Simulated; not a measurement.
# AlGaAs2 (R3m): a series of runs

One crystal, AlGaAs2, is run at these levels: PBEsol, PBEsol+D3(BJ), PBEsol+D3(BJ)-ATM, PBEsol+D4; tasks: relaxation of cell and atoms.

All numbers are computed with an electronic-structure code; they aren't measurements. Logs are shortened: lines on timing, memory, paths and dates and some standing lists are left out, and cuts for length are marked.

## Step 1: The structure

Symmetry: R3m, No. 160, trigonal system. Conventional cell: a = 4.011 Å, b = 4.011 Å, c = 19.638 Å, α = 90.00°, β = 90.00°, γ = 120.00°. As (site symmetry 3m) has 3 Al at 2.45 Å and 1 Ga at 2.46 Å as nearest neighbours. As (site symmetry 3m) has 1 Al at 2.46 Å and 3 Ga at 2.46 Å as nearest neighbours. Ga (site symmetry 3m) is surrounded by 4 As at 2.46 Å. Al (site symmetry 3m) has 4 As at 2.45 to 2.46 Å as nearest neighbours.

The cell comes from a database or a generator and needn't be the stable form of this composition.

## Step 2: Relaxation of cell and atoms, PBEsol

input.yaml reads:

```yaml
crystal:
  lattice:
    - [2.0056614335, 1.1579691685, 6.5458783057]
    - [-2.0056614335, 1.1579691685, 6.5458783057]
    - [0.0, -2.3159383371, 6.5458783057]
  atoms:
    - { symbol: As, position: [0.37473107, 0.37473107, 0.37473107] }
    - { symbol: As, position: [0.87515576, 0.87515576, 0.87515576] }
    - { symbol: Ga, position: [0.49987105, 0.49987105, 0.49987105] }
    - { symbol: Al, position: [0.00024112, 0.00024112, 0.00024112] }
hamiltonian:
  xc: pbesol
  pseudopotentials: { kind: paw }
kpoints:
  mp_grid: { grid: [8, 8, 8] }
scf:
  occupations: { method: fermi_dirac, width: 0.05 }
output:
  forces: true
  stress: true
  eigenvalues: true
  write_density: true
  write_potential: true
  elf: true
  volumetric_format: npy
relax:
  f_tol: 0.01
  max_steps: 40
  cell: { stress_tol: 0.05 }
```

Potentials or basis: built-in PAW.

Run with:

```sh
$ dft run input.yaml --threads 2 --pin off --max-ram 5632MiB --backend cpu --events-out ev --progress --plain --runs-dir out
```

Log:

```text
Warning: RAYON_NUM_THREADS=2 ignored (pool sized by the plan → 2); use --threads N
basis.fft_grid_basis auto: the FFT boxes are laid along the combinations [[1, -1, 0], [0, 1, 0], [0, -1, 1]] of the cell's own vectors, 4.011, 6.943 and 4.011 Å long. The dense box has 27×48×27 points. Along the cell's own vectors, as sized, it would have 48×48×48, 3.16 times as many. Of the 6 symmetry operations that the crystal satisfies within crystal.symmetry.tolerance (time reversal apart; of a slab, those that keep its plane) the dense box along the cell's own vectors carries 6, and the one as laid loses 4 of those. basis.fft_grid_basis: typed keeps the cell's own vectors: state it where this run's energies or levels are differenced outside the engine with another run's, or held beside a run that keeps those vectors. Those combinations have planes normal to reciprocal vector 3, as the cell's own vectors have. Each planar average written beside output.write_density, output.write_potential has a row for each plane of the box: 27. The volumetric files lie along those combinations, not along the cell's own vectors: a cube or XSF file states them, and fields.json those of NumPy files.
Engine: dft, x86_64-unknown-linux-gnu
Pseudopotentials: kind: paw
Pseudopotential: As, paw, valence charge 15, recommended cutoff 420 eV (normal), As.paw
Pseudopotential: Ga, paw, valence charge 13, recommended cutoff 420 eV (normal), Ga.paw
Pseudopotential: Al, paw, valence charge 3, recommended cutoff 420 eV (normal), Al.paw
Functional definition: PBEsol
  exchange = pbesol_x
  correlation = pbesol_c
Crystal: 4 atoms, lattice volume = 91.217 Å³
Basis set: ecut = 420 eV, 1779 PW (Γ), FFT grids on a1−a2, a2, −a2+a3, exchange–correlation on 54×96×54 points (8 copies of the dense FFT grid, shifted against one another)
Bands: 28, of which v1, the nominal top of the filled ones, is band 23 counted from 1 (22 counted from 0)
Symmetry: 6 space group operations
Space group: R3m (ITA 160), of the structure as read, at distance tolerance 4.5e-5 Å
k-points: 65 of 512 (time reversal used)
Non-local potential: As, projectors of the file, l = 0: 2, l = 1: 2, l = 2: 3, l = 3: 1
Non-local potential: Ga, projectors of the file, l = 0: 2, l = 1: 2, l = 2: 3, l = 3: 1
Non-local potential: Al, projectors of the file, l = 0: 2, l = 1: 2, l = 2: 1
PAW form: soft (Blöchl's): semilocal exchange-correlation on the pseudo side does not see the compensation charge
PAW frozen core: As, regenerated for the run's functional, and the local potential with it (the file was generated under x = pbe(κ = 0.804, μ = 0.2195149727645171), c = pbe(β = 0.06672455060314922))
PAW frozen core: Ga, regenerated for the run's functional, and the local potential with it (the file was generated under x = pbe(κ = 0.804, μ = 0.2195149727645171), c = pbe(β = 0.06672455060314922))
PAW frozen core: Al, regenerated for the run's functional, and the local potential with it (the file was generated under x = pbe(κ = 0.804, μ = 0.2195149727645171), c = pbe(β = 0.06672455060314922))
PAW one-centre angular grid: As, 590 points (default); XC on 64 Gauss nodes
PAW one-centre angular grid: Ga, 590 points (default); XC on 64 Gauss nodes
PAW one-centre angular grid: Al, 110 points (default); XC on 64 Gauss nodes
Initial density: superposition of atomic densities (neutral atoms: chi_scale 0, normalization atom), corrected by the library's trained network
Initial wavefunctions: pseudopotential atomic-orbital guess
Functional: x = pbesol(κ = 0.804, μ = 0.12345679012345678), c = pbesol(β = 0.046)
SCF iter   1: F=—  HF=-13895.292930 eV  |F-HF|=—  |Δ(HF+E_count)|=         —  Δρ=3.02e-3  dr2=1.59e-2  ethr=1.77e-3  ⟨swp⟩=6.2  Hψ=7935  notcnv=0
preconditioner: auto → Resta (q_TF=auto, 2.434 Å⁻¹)  ε∞=3.5  [insulator: Δε(μ)=0.778 eV  Ē_g=12.484 eV  σ=0.050 eV  W_gap=1.00  n_scr=28 (ndim 8)  ℏωp=19.8 eV  f_vac=0.039  D(μ)=0.00/eV (n_scr^D=0)  ε∞_Penn≈3.5]
SCF iter   2: F=—  HF=-13895.287676 eV  |F-HF|=—  |Δ(HF+E_count)|=   5.25e-3  Δρ=1.63e-3  dr2=4.13e-3  ethr=3.45e-5  ⟨swp⟩=2.3  Hψ=3795  notcnv=0  defer=9
SCF iter   3: F=—  HF=-13895.287096 eV  |F-HF|=—  |Δ(HF+E_count)|=   5.81e-4  Δρ=5.63e-4  dr2=4.53e-4  ethr=8.98e-6  ⟨swp⟩=2.0  Hψ=2607  notcnv=0  defer=10
SCF iter   4: F=—  HF=-13895.287093 eV  |F-HF|=—  |Δ(HF+E_count)|=   2.08e-6  Δρ=2.36e-4  dr2=7.17e-5  ethr=9.85e-7  ⟨swp⟩=2.0  Hψ=2617  notcnv=0  defer=10
SCF iter   5: F=—  HF=-13895.287064 eV  |F-HF|=—  |Δ(HF+E_count)|=   2.90e-5  Δρ=1.12e-4  dr2=1.01e-5  ethr=1.56e-7  ⟨swp⟩=2.0  Hψ=2620  notcnv=0  defer=12
SCF iter   6: F=—  HF=-13895.287076 eV  |F-HF|=—  |Δ(HF+E_count)|=   1.17e-5  Δρ=2.09e-5  dr2=3.99e-7  ethr=2.20e-8  ⟨swp⟩=2.0  Hψ=2619  notcnv=0  defer=13
SCF iter   7: F=-13895.287077 eV  HF=-13895.287077 eV  |F-HF|=3.06e-8  |Δ(HF+E_count)|=   4.71e-7  Δρ=5.96e-6  dr2=2.97e-8  ethr=2.17e-10  ⟨swp⟩=11.4  Hψ=15532  notcnv=0
SCF 1 converged in 7 iterations: F = -13895.287077 eV  dr2 = 2.97e-8
  Residual-converged pass: ⟨swp⟩=1.0  Hψ=2081  notcnv=0  max |occ|·‖R‖ = 7.0e-9 eV (tolerance 1.0e-8 eV)  dr2=2.97e-8  dr2_onsite=2.85e-8  max |Δocc| = 1.3e-13
relax step   1: F+E_penalty+E_count = -13895.28707662 eV  Δ(F+E_penalty+E_count) = +0.000e0 eV  max|allowed force component| = 3.994e-2 eV/Å  Δτ_max = 0.0000 Å  P = -0.136 GPa  Ω = 91.217 Å³  (7 SCF iters, dr2 threshold 1.00e-7 eV, accepted)
Crystal: 4 atoms, lattice volume = 91.061 Å³
Initial density: handed on by an earlier stage of this run
Initial wavefunctions: those handed on with the density
iter 1 solved again at ethr=7.01e-8 eV; its pass at ethr=3.10e-3 eV (dr2=3.22e-5 eV) is discarded
SCF iter   1: F=—  HF=-13895.287311 eV  |F-HF|=—  |Δ(HF+E_count)|=         —  Δρ=1.76e-4  dr2=3.27e-5  ethr=7.01e-8  ⟨swp⟩=2.1  Hψ=8901  notcnv=0
preconditioner: auto → Resta (q_TF=auto, 2.435 Å⁻¹)  ε∞=3.5  [insulator: Δε(μ)=0.818 eV  Ē_g=12.499 eV  σ=0.050 eV  W_gap=1.00  n_scr=28 (ndim 8)  ℏωp=19.8 eV  f_vac=0.026  D(μ)=0.00/eV (n_scr^D=0)  ε∞_Penn≈3.5]
SCF iter   2: F=—  HF=-13895.287288 eV  |F-HF|=—  |Δ(HF+E_count)|=   2.23e-5  Δρ=9.62e-5  dr2=8.16e-6  ethr=7.01e-8  ⟨swp⟩=2.0  Hψ=2038  notcnv=0
SCF iter   3: F=—  HF=-13895.287287 eV  |F-HF|=—  |Δ(HF+E_count)|=   1.51e-6  Δρ=1.80e-5  dr2=4.53e-7  ethr=1.77e-8  ⟨swp⟩=2.7  Hψ=2902  notcnv=0
SCF iter   4: F=-13895.287287 eV  HF=-13895.287287 eV  |F-HF|=1.64e-8  |Δ(HF+E_count)|=   1.19e-7  Δρ=7.12e-6  dr2=6.16e-8  ethr=2.17e-10  ⟨swp⟩=9.2  Hψ=14739  notcnv=0
SCF 2 converged in 4 iterations: F = -13895.287287 eV  dr2 = 6.16e-8
relax step   2: F+E_penalty+E_count = -13895.28728684 eV  Δ(F+E_penalty+E_count) = -2.102e-4 eV  max|allowed force component| = 3.670e-3 eV/Å  Δτ_max = 0.0033 Å  P = -0.017 GPa  Ω = 91.061 Å³  energy of the carried Pulay correction = +2.792e-5 eV  (4 SCF iters, dr2 threshold 9.97e-8 eV, accepted)
Initial wavefunctions: pseudopotential atomic-orbital guess (no wavefunctions were taken with the density)
iter 1 solved again at ethr=1.87e-7 eV; its pass at ethr=3.10e-3 eV (dr2=8.59e-5 eV) is discarded
SCF iter   1: F=—  HF=-13895.287278 eV  |F-HF|=—  |Δ(HF+E_count)|=         —  Δρ=7.84e-6  dr2=6.30e-8  ethr=1.87e-7  ⟨swp⟩=2.7  Hψ=11896  notcnv=0
preconditioner: auto → Resta (q_TF=auto, 2.435 Å⁻¹)  ε∞=3.5  [insulator: Δε(μ)=0.816 eV  Ē_g=12.499 eV  σ=0.050 eV  W_gap=1.00  n_scr=28 (ndim 8)  ℏωp=19.8 eV  f_vac=0.026  D(μ)=0.00/eV (n_scr^D=0)  ε∞_Penn≈3.5]
SCF iter   2: F=—  HF=-13895.287262 eV  |F-HF|=—  |Δ(HF+E_count)|=   1.60e-5  Δρ=4.13e-6  dr2=2.56e-8  ethr=1.37e-10  ⟨swp⟩=2.3  Hψ=3306  notcnv=0
SCF iter   3: F=—  HF=-13895.287262 eV  |F-HF|=—  |Δ(HF+E_count)|=   6.80e-9  Δρ=2.52e-6  dr2=8.90e-9  ethr=5.56e-11  ⟨swp⟩=2.0  Hψ=2160  notcnv=0
SCF iter   4: F=—  HF=-13895.287262 eV  |F-HF|=—  |Δ(HF+E_count)|=   4.21e-9  Δρ=5.62e-7  dr2=3.60e-10  ethr=1.93e-11  ⟨swp⟩=2.0  Hψ=2665  notcnv=0
SCF iter   5: F=—  HF=-13895.287262 eV  |F-HF|=—  |Δ(HF+E_count)|=  4.73e-11  Δρ=2.79e-7  dr2=5.25e-11  ethr=1.00e-12  ⟨swp⟩=2.0  Hψ=2990  notcnv=0
SCF iter   6: F=-13895.287262 eV  HF=-13895.287262 eV  |F-HF|=1.82e-12  |Δ(HF+E_count)|=  3.64e-11  Δρ=5.72e-8  dr2=4.16e-12  ethr=1.00e-12  ⟨swp⟩=5.2  Hψ=7733  notcnv=0
SCF 3 converged in 6 iterations: F = -13895.287262 eV  dr2 = 4.16e-12
relax step   3: F+E_penalty+E_count = -13895.28726176 eV  Δ(F+E_penalty+E_count) = +2.508e-5 eV  max|allowed force component| = 3.731e-3 eV/Å  Δτ_max = 0.0000 Å  P = -0.017 GPa  Ω = 91.061 Å³  stress off target by 2.29e-2 GPa  SCF on the basis re-selected at this cell (its energy is not comparable with the rows above)  (6 SCF iters)
basis re-selected at this cell: Δ(F+E_penalty+E_count) = +2.508e-5 eV, ΔP = -0.000 GPa vs the last step (what re-selecting the basis moved, of the pressure what is left beyond the Pulay correction that the steps carried, after the strain that the cell walked since its last selection, with what the two solves' SCF thresholds leave and, on support functions, any second-order correction that the steps lacked; it is no measure of the basis error at this ecutwfc). This SCF's stress stands 2.29e-2 GPa from its target on what of the cell is left free (relax.cell.stress_tol is 5.00e-2 GPa) and its largest allowed force component is 3.73e-3 eV/Å (relax.f_tol is 1.00e-2 eV/Å): within both
SCF converged after 6 iterations
Free energy (F): -13895.287262 eV
Harris-Foulkes:  -13895.287262 eV  (|F-HF|=1.82e-12)
Internal energy: -13895.287259 eV  (E = F + TS)
E sigma→0 (E₀):  -13895.287261 eV
Entropy (-TS):   -0.000002 eV (-0.001 meV/atom)
Fermi energy:    7.541261 eV
--- Per-component energies (eV) ---
  E_band       = -594.564405
  E_kinetic    = 345.825019
  E_local      = -6401.594817  (includes V_loc(G=0)·N_el)
  E_nonlocal   = -899.770432
  E_hartree    = 3280.413624
  E_xc         = -265.068928
  E_vxc        = -245.567173  (∫ρ·V_xc dr)
  E_paw        = -5991.189151  (= ΣΔE_a)
  E_vpaw       = 45.715926  (= ΣTr[D̂ρ^β])
  E_aug_tail   = -0.000130  (compensation charges beyond the density's cutoff)
  E_ewald      = -3966.717419
  E_core_change = 2.814974  (= ΣΔE_core)
  E_smearing   = -0.000002  (= −TS)
  E_closure    = 0.000000  (closes the sum)
  Σ components = -13895.287262   (vs F -13895.287262, Δ=0.00e0)
--- Forces (eV/Å), atoms counted from 1 ---
  atom   1  As     0.00000000     0.00000000    -0.00268522
  atom   2  As     0.00000000    -0.00000000     0.00336182
  atom   3  Ga     0.00000000     0.00000000    -0.00373081
  atom   4  Al     0.00000000    -0.00000000     0.00305378
  max |Σ_I F_I| component: 4.31e-7 eV/Å
--- Stress (GPa, compression-positive) ---
       -0.022914       0.000000       0.000000
        0.000000      -0.022914      -0.000000
        0.000000      -0.000000      -0.004967
  P = ⅓ Tr σ = -0.0169 GPa (-0.169 kbar)
--- Band table (eV; the first three rows and the last of 65) ---
  k-point 0: bands = ["-27.7823", "-27.7823", "-27.7597", "-27.7580", "-27.7580", "-27.6288", "-27.6163", "-27.6163", "-27.5983", "-27.5983", "-7.5267", "-7.4756", "-7.4756", "-7.4106", "-7.4106", "-5.2094", "-3.6002", "0.9828", "6.0917", "6.0917", "7.0739", "7.0936", "7.0936", "7.9099", "8.9456", "11.0644", "11.0644", "11.0652"]
  k-point 1: bands = ["-27.7823", "-27.7821", "-27.7596", "-27.7581", "-27.7580", "-27.6286", "-27.6164", "-27.6163", "-27.5983", "-27.5981", "-7.5274", "-7.4799", "-7.4716", "-7.4127", "-7.4103", "-5.0547", "-3.5055", "1.0959", "5.0073", "5.6156", "5.9036", "6.7363", "6.8162", "9.1258", "9.8332", "10.7869", "11.4470", "11.5903"]
  k-point 2: bands = ["-27.7824", "-27.7817", "-27.7593", "-27.7582", "-27.7580", "-27.6284", "-27.6165", "-27.6163", "-27.5983", "-27.5976", "-7.5351", "-7.4835", "-7.4626", "-7.4174", "-7.4087", "-4.6148", "-3.2738", "1.3023", "3.6449", "3.8892", "5.5377", "6.0792", "6.0880", "9.5483", "10.0499", "10.7914", "12.5442", "12.6005"]
  k-point 64: bands = ["-27.7823", "-27.7823", "-27.7597", "-27.7580", "-27.7580", "-27.6288", "-27.6163", "-27.6163", "-27.5983", "-27.5983", "-7.5282", "-7.4756", "-7.4756", "-7.4106", "-7.4106", "-4.7290", "-4.3970", "3.0097", "3.6392", "6.3710", "6.3710", "6.6448", "6.6448", "8.6593", "9.3961", "11.7198", "11.7198", "11.8727"]
--- Relaxed structure (2 steps of the walk, 2 accepted, 1 SCFs on fresh bases) ---
  F+E_penalty+E_count = -13895.28726176 eV   max|allowed force component| = 3.731e-3 eV/Å   (the final SCF, on the basis selected at the relaxed cell)
  cell:  # Å, volume = 91.0608 Å³
    - [2.004447817673289, 1.157268487093573, 6.5426159874402074]
    - [-2.004447817673289, 1.157268487093573, 6.5426159874402074]
    - [1.8670640691592155e-34, -2.314536974237122, 6.542615987431368]
  atoms:
    - { symbol: As, position: [0.37489063804895084, 0.37489063804895084, 0.37489063804895084] }
    - { symbol: As, position: [0.8749880180606965, 0.8749880180606965, 0.8749880180606965] }
    - { symbol: Ga, position: [0.4998796830579531, 0.4998796830579531, 0.4998796830579531] }
    - { symbol: Al, position: [0.00024066083239940536, 0.00024066083239940536, 0.00024066083239940536] }
```

It took 14 s on 2 threads of Intel Xeon 6975P-C (Granite Rapids), shared host; peak memory 0.49 GiB.

Results:

```yaml
Free_energy: -13895.2873 eV
Relaxed_volume: 22.77 Å³/atom
Relaxed_cell: a = 6.940 Å, b = 6.940 Å, c = 6.940 Å, α = 33.58°, β = 33.58°, γ = 33.58°
Space_group_after_relaxing_to_0.05_Å: R3m (No. 160)
Energy_gained_by_relaxing: 0.0 meV/atom
Ionic_steps: 3
Pressure_after_relaxing: 0.0 GPa
Largest_force_after_relaxing: 0.004 eV/Å
Band_gap_on_the_k_mesh: 0.82 eV, direct
```

Forces on the atoms (eV/Å):
```
As   0.000  0.000 -0.003
As   0.000  0.000  0.003
Ga   0.000  0.000 -0.004
Al   0.000  0.000  0.003
```

The path:
```csv
step,energy change (eV),largest force (eV/Å),volume (Å³)
1,0.0000,0.0399,91.22
2,-0.0002,0.0037,91.06
3,-0.0002,0.0037,91.06
```

Final structure:
```xyz
4
Lattice="2.0044 1.1573 6.5426 -2.0044 1.1573 6.5426 0.0000 -2.3145 6.5426" Properties=species:S:1:pos:R:3 pbc="T T T"
As    0.0000    0.0000    7.3583
As    0.0000    0.0000   17.1741
Ga    0.0000    0.0000    9.8116
Al    0.0000    0.0000    0.0047
```

Caveat: the plane-wave basis is chosen anew once the cell has moved, so the energies of steps on either side of that aren't comparable; the PAW data sets come from PBE, with cores solved anew for the run's functional, which leaves a small shift of forces and pressure.

[end of part 1 of 2]
